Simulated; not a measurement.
# CrPdO2 (R-3m): band structure with PBEsol

Aim: the band structure of CrPdO2 with PBEsol.

Everything below comes from runs of the program. Logs are shortened: lines on timing, memory, paths and dates and some standing lists are left out, and cuts for length are marked.

**1. The structure**

Symmetry: R-3m, No. 166, trigonal system. The conventional cell has a = 2.944 Å, b = 2.944 Å, c = 18.058 Å, α = 90.00°, β = 90.00°, γ = 120.00°. Around Pd (site symmetry -3m) lie 2 O at 2.01 Å. Cr (site symmetry -3m) has 6 O at 1.97 Å as nearest neighbours. Around O (site symmetry 3m) lie 3 Cr at 1.97 Å and 1 Pd at 2.01 Å.

The cell is a database's computed one.

**2. Band structure, PBEsol, non-collinear spin, ferromagnetic start, spin-orbit coupling**

input.yaml

```yaml
crystal:
  lattice:
    - [1.4720562901, 0.8498920953, 6.0193976397]
    - [-1.4720562901, 0.8498920953, 6.0193976397]
    - [0.0, -1.6997841907, 6.0193976397]
  atoms:
    - { symbol: Pd, position: [0.0, 0.0, 0.0] }
    - { symbol: Cr, position: [0.5, 0.5, 0.5], spin: 3.0, spin_axis: [0.0, 0.0, 3.0] }
    - { symbol: O, position: [0.11132591, 0.11132591, 0.11132591] }
    - { symbol: O, position: [0.88867409, 0.88867409, 0.88867409] }
hamiltonian:
  xc: pbesol
  pseudopotentials: { kind: paw_fr }
magnetization:
  noncollinear: true
  spin_orbit: true
kpoints:
  mp_grid: { grid: [7, 7, 7] }
  band_path:
    path:
      - [[0.0, 0.0, 0.0], [0.5, 0.0, 0.0], [0.5, 0.179956828, -0.179956828]]
      - [[0.820043172, 0.5, 0.179956828], [0.5, 0.5, 0.5], [0.0, 0.0, 0.0], [0.339978414, 0.0, -0.339978414]]
      - [[0.660021586, 0.339978414, 0.0], [0.5, 0.5, 0.0], [0.660021586, 0.660021586, 0.179956828], [0.5, 0.5, 0.5]]
      - [[0.5, 0.0, 0.0], [0.820043172, 0.339978414, 0.339978414]]
    npoints: 14
scf:
  occupations: { method: fermi_dirac, width: 0.05 }
  n_extra_bands: 10
output:
  forces: true
  stress: true
  eigenvalues: true
  fatbands: true
```

Potentials or basis: built-in PAW.

Started as:

```console
$ dft run input.yaml --threads 2 --pin off --max-ram 5632MiB --backend cpu --events-out ev --progress --plain --runs-dir out
```

Log:

```text
Warning: output.stress: scf.convergence.dr2_threshold = 1e-7 eV (the SCF's general default) is looser than the 4e-10 eV advised for a printed stress (1e-10 eV for each atom of the cell: 4). What an SCF threshold leaves in a stress goes as its square root, and in the free energy as the threshold itself, and one threshold admits the most on a small cell: of the crystals measured, under no hybrid functional and no lock of the moments, on runs that ended without the residual-converged pass, on stresses that held no estimate of that error, the worst erred by over 100 MPa in a component at 1e-7 eV an atom and by under 5 at 1e-10. Set scf.convergence.dr2_threshold to 4e-10 eV or tighter. The threshold is an SCF's pass mark: one that does not reach it within its budget of iterations ends unconverged, or closes short of it on a stop that the run arms, and scf.convergence.dr2_threshold's page says what that costs each kind of run
Warning: RAYON_NUM_THREADS=2 ignored (pool sized by the plan → 2); use --threads N
basis.fft_grid_basis auto: the FFT boxes are laid along the combinations [[1, 0, -1], [0, 1, -1], [0, 0, 1]] of the cell's own vectors, 2.944, 2.944 and 6.255 Å long. The dense box has 20×20×45 points. Along the cell's own vectors, as sized, it would have 45×45×45, 5.06 times as many. Of the 6 symmetry operations that the crystal satisfies within crystal.symmetry.tolerance (time reversal apart; of a slab, those that keep its plane) the dense box along the cell's own vectors carries 6, and the one as laid loses 4 of those. basis.fft_grid_basis: typed keeps the cell's own vectors: state it where this run's energies or levels are differenced outside the engine with another run's, or held beside a run that keeps those vectors.
scf.n_extra_bands = 10 over 44 filled bands (N_el = 44.0): the run solves 54 bands
Engine: dft, x86_64-unknown-linux-gnu
Pseudopotentials: kind: paw_fr
Pseudopotential: Pd, paw_fr, valence charge 18, recommended cutoff 420 eV (normal), Pd.paw#standard-fr
Pseudopotential: Cr, paw_fr, valence charge 14, recommended cutoff 420 eV (normal), Cr.paw#standard-fr
Pseudopotential: O, paw_fr, valence charge 6, recommended cutoff 420 eV (normal), O.paw#standard-fr
Functional definition: PBEsol
  exchange = pbesol_x
  correlation = pbesol_c
Crystal: 4 atoms, lattice volume = 45.185 Å³
Basis set: ecut = 420 eV, 885 PW (Γ), FFT grids on a1−a3, a2−a3, a3, exchange–correlation on 40×40×90 points (8 copies of the dense FFT grid, shifted against one another)
Bands: 54, of which v1, the nominal top of the filled ones, is band 44 counted from 1 (43 counted from 0)
Symmetry: 6 space group operations + 6 with time reversal
Magnetic group: BNS 166.101 (UNI 1331), of the structure as read, at distance tolerance 3.6e-5 Å
k-points: 44 of 343 (time reversal used)
Projection manifold: j_resolved (fully-relativistic pseudo-atomic orbitals)
Non-local potential: Pd, projectors of the file, l = 0: 2, l = 1: 4, l = 2: 4, l = 3: 2
Non-local potential: Cr, projectors of the file, l = 0: 3, l = 1: 4, l = 2: 6, l = 3: 2
[... 41 lines left out ...]
  site 3: m = (-0.0000, +0.0000, -0.0001) μB, |m| = 0.0001 μB  (R = 0.81 Å)
Free energy (F): -11380.018763 eV
Harris-Foulkes:  -11380.018763 eV  (|F-HF|=5.44e-9)
Internal energy: -11380.007097 eV  (E = F + TS)
E sigma→0 (E₀):  -11380.012930 eV
Entropy (-TS):   -0.011667 eV (-2.917 meV/atom)
Fermi energy:    13.637525 eV
--- Per-component energies (eV) ---
  E_band       = -433.533613
  E_kinetic    = 1201.379905
  E_local      = -4198.478467  (includes V_loc(G=0)·N_el)
  E_nonlocal   = 398.332293
  E_hartree    = 1688.141798
  E_xc         = -448.967974
  E_vxc        = -571.772210  (∫ρ·V_xc dr)
  E_paw        = -5159.127178  (= ΣΔE_a)
  E_vpaw       = -639.283757  (= ΣTr[D̂ρ^β])
  E_aug_tail   = 0.005613  (compensation charges beyond the density's cutoff)
  E_ewald      = -4861.828773
  E_core_change = 0.535687  (= ΣΔE_core)
  E_smearing   = -0.011667  (= −TS)
  E_closure    = -0.000000  (closes the sum)
  Σ components = -11380.018763   (vs F -11380.018763, Δ=0.00e0)
--- Forces (eV/Å), atoms counted from 1 ---
  atom   1  Pd     0.00000000     0.00000000     0.00000000
  atom   2  Cr    -0.00000000     0.00000000    -0.00000000
  atom   3  O      0.00000000    -0.00000000     0.22837497
  atom   4  O     -0.00000000     0.00000000    -0.22837497
  max |Σ_I F_I| component: 2.78e-17 eV/Å
--- Stress (GPa, compression-positive) ---
       -4.594233       0.000000       0.000000
        0.000000      -4.594233       0.000000
        0.000000       0.000000      -5.146804
  P = ⅓ Tr σ = -4.7784 GPa (-47.784 kbar)
--- Band table (eV; the first three rows and the last of 44) ---
  k-point 0: bands = ["-70.5816", "-70.5202", "-59.1824", "-56.3583", "-39.4055", "-39.3925", "-35.0722", "-35.0650", "-34.6887", "-34.6244", "-31.0051", "-30.7448", "-30.2369", "-28.0703", "-27.7921", "-27.4754", "-6.7974", "-6.6961", "-5.1306", "-5.0826", "5.2139", "5.5436", "7.5419", "7.5478", "8.0500", "8.0673", "8.9080", "8.9293", "9.5974", "9.6185", "10.7061", "10.7305", "10.7425", "10.7670", "11.0415", "11.1031", "11.4469", "11.5009", "11.9667", "12.1111", "12.1373", "12.3635", "12.4899", "12.5622", "12.9387", "15.1971", "15.2220", "15.2257", "16.3672", "16.5972", "16.6013", "17.0199", "17.9011", "17.9160"]
  k-point 1: bands = ["-70.5790", "-70.5176", "-59.1779", "-56.3531", "-39.4129", "-39.3996", "-35.0777", "-35.0702", "-34.7079", "-34.6436", "-31.0286", "-30.7384", "-30.2623", "-28.0979", "-27.7835", "-27.5048", "-6.5842", "-6.4863", "-5.1627", "-5.1148", "5.4754", "5.7832", "7.1120", "7.5473", "7.6912", "8.1636", "9.0487", "9.1258", "9.8602", "9.9561", "10.1303", "10.1988", "10.2217", "10.4007", "11.0424", "11.1050", "11.6259", "11.6914", "11.8048", "11.9757", "12.0863", "12.3092", "12.6797", "12.9357", "13.0268", "15.2498", "15.3578", "15.5524", "16.1215", "16.4742", "16.7016", "17.1600", "17.5252", "17.7944"]
  k-point 2: bands = ["-70.5732", "-70.5118", "-59.1676", "-56.3417", "-39.4295", "-39.4157", "-35.0906", "-35.0828", "-34.7496", "-34.6856", "-31.0836", "-30.7243", "-30.3167", "-28.1632", "-27.7641", "-27.5658", "-6.0707", "-5.9843", "-5.2446", "-5.1958", "6.0745", "6.3200", "6.6313", "7.0202", "7.9466", "8.0060", "8.2464", "8.4067", "9.5043", "9.6357", "9.7509", "9.7680", "10.0886", "10.1185", "11.5251", "11.5631", "11.8059", "11.8730", "12.0867", "12.2660", "12.3914", "12.4881", "12.8430", "13.3105", "13.3315", "15.1795", "15.7627", "15.8625", "16.0685", "16.2987", "17.0226", "17.0800", "17.4536", "17.6450"]
  k-point 43: bands = ["-70.5790", "-70.5176", "-59.1779", "-56.3531", "-39.4128", "-39.3996", "-35.0776", "-35.0701", "-34.7079", "-34.6436", "-31.0286", "-30.7386", "-30.2623", "-28.0979", "-27.7837", "-27.5048", "-6.4194", "-6.3188", "-5.3963", "-5.3478", "6.5901", "6.8045", "7.0070", "7.1453", "7.8137", "8.3319", "8.5614", "8.6858", "9.1358", "9.2813", "9.6633", "9.6965", "9.7943", "9.9046", "11.0385", "11.1013", "11.6271", "11.6936", "12.1649", "12.3544", "12.5047", "12.7840", "12.8155", "13.1563", "13.5455", "15.1737", "15.5491", "15.7745", "16.1634", "16.2666", "16.8276", "17.6290", "17.7575", "18.1699"]
```

Run time: 41 s. Hardware: 2 threads of Intel Xeon Platinum 8488C (Sapphire Rapids), shared host; peak memory 0.69 GiB.

What came out:

```yaml
Free_energy: -11380.0188 eV
Pressure: -4.8 GPa
Largest_force: 0.228 eV/Å
Band_gap_on_the_k_mesh: none (metal or under the smearing width)
Net_moment: 2.73 μB per cell
Absolute_moment: 2.97 μB per cell
```

Forces in eV/Å, atoms in the order of the input:
```
Pd   0.000  0.000  0.000
Cr   0.000  0.000  0.000
O    0.000  0.000  0.228
O    0.000  0.000 -0.228
```

Levels at the corners of the path, in eV from the Fermi level:
| point | band 41 | band 42 | band 43 | band 44 | band 45 | band 46 |
| --- | --- | --- | --- | --- | --- | --- |
| Γ | -1.50 | -1.27 | -1.15 | -1.08 | -0.70 | 1.56 |
| L | -0.49 | -0.42 | -0.30 | 0.70 | 0.73 | 1.03 |
| B1 | -1.00 | -0.78 | -0.24 | 0.17 | 0.80 | 1.93 |
| B | -1.00 | -0.78 | -0.24 | 0.17 | 0.80 | 1.93 |
| Z | -0.85 | -0.83 | -0.66 | -0.64 | -0.16 | 1.57 |
| Γ | -1.50 | -1.27 | -1.15 | -1.08 | -0.70 | 1.56 |
| X | -1.01 | -0.78 | -0.23 | 0.18 | 0.78 | 1.93 |
| Q | -1.01 | -0.78 | -0.23 | 0.18 | 0.78 | 1.93 |
| F | -0.51 | -0.43 | -0.35 | 0.06 | 0.66 | 1.80 |
| P1 | -0.51 | -0.43 | -0.36 | 0.17 | 0.67 | 1.59 |
| Z | -0.85 | -0.83 | -0.66 | -0.64 | -0.16 | 1.57 |
| L | -0.49 | -0.42 | -0.30 | 0.70 | 0.73 | 1.03 |
| P | -0.51 | -0.43 | -0.36 | 0.17 | 0.67 | 1.59 |

Moments on the atoms (μB; x, y, z):
```
Pd   0.00  0.00 -0.06
Cr   0.00  0.00  2.49
O    0.00  0.00  0.37
O    0.00  0.00  0.37
```

Caveat: the pressure holds a Pulay correction of +0.6 GPa for the finite cutoff; a cell with one magnetic atom can't hold antiferromagnetic order, which such compounds often take; semilocal functionals often make such compounds metallic where correlation or magnetic order opens a gap, which also shifts bond lengths; the PAW data sets come from PBE, with cores solved anew for the run's functional, which leaves a small shift of forces and pressure; the thresholds are loose for stress. With open d or f shells a metallic result of PBEsol can be an artefact of self-interaction; +U or a hybrid may open a gap.
